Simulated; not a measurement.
**Si on an As site in GaAs**

These are results of DFT PBEsol, scalar-relativistic, plane waves, PAW, not measurements. Run with 420 eV cutoff, 3×3×3 k-mesh, Gaussian smearing of 0.02 eV, collinear spin in charge 0 alone.

Host crystal, relaxed:

```
Ga As
1.0
     0.00000    2.82898    2.82898
     2.82898    0.00000    2.82898
     2.82898    2.82898    0.00000
Ga As
1 1
Direct
  0.00000 0.00000 0.00000
  0.75000 0.75000 0.75000
```

Supercell of 32 atoms, rows in host cell vectors: 1 1 -3; -3 1 1; 1 1 1. Atoms relax at the host's cell from a start displaced at random by 0.06 Å near the defect, so other minima may exist. The cell is small, so energies carry finite-size errors of tenths of an eV. The host's Kohn–Sham gap is 0.43 eV.

Starting moments were lost in some runs.

Defect: Si on an As site at (0.750, 0.750, 0.750) of the host cell, charge -1.

(1) Give the relaxed supercell.

Answers

(1)
```
Ga Si As
1.0
    -5.65795   -5.65795    5.65795
     5.65795   -5.65795   -5.65795
     5.65795    5.65795    5.65795
Ga Si As
16 1 15
Direct
  0.25039 0.99315 0.75059
  0.00013 0.00047 0.99998
  0.49243 0.75095 0.75049
  0.25028 0.75090 0.99256
  0.00091 0.75095 0.25083
  0.75001 0.00127 0.25022
  0.49978 0.00047 0.50031
  0.00090 0.25126 0.75049
  0.75066 0.50157 0.75054
  0.49979 0.50084 0.99999
  0.25034 0.50158 0.25089
  0.00829 0.50903 0.50853
  0.75065 0.75095 0.50107
  0.74999 0.25062 0.00076
  0.50057 0.25060 0.25016
  0.25031 0.25128 0.50107
  0.25042 0.75107 0.75058
  0.00182 0.75100 0.00158
  0.50137 0.50244 0.75051
  0.25030 0.50242 0.00157
  0.99926 0.49991 0.25096
  0.75038 0.75104 0.25055
  0.50140 0.75101 0.50200
  0.00181 0.00201 0.75051
  0.75037 0.25101 0.75055
  0.49889 0.25064 0.99907
  0.25037 0.25101 0.25055
  0.99929 0.25148 0.49948
  0.75073 0.49990 0.49946
  0.74991 0.99948 0.99904
  0.49880 0.99944 0.25007
  0.25032 0.00202 0.50201
```
Around the defect: 4 Ga at 2.37 Å. The run ended with a moment of 0.00 μB (no spin polarisation).

Cost: 3 runs of about 110 core-minutes in all, on Intel Xeon Processor @ 2.10GHz (Emerald Rapids) (shared hosts).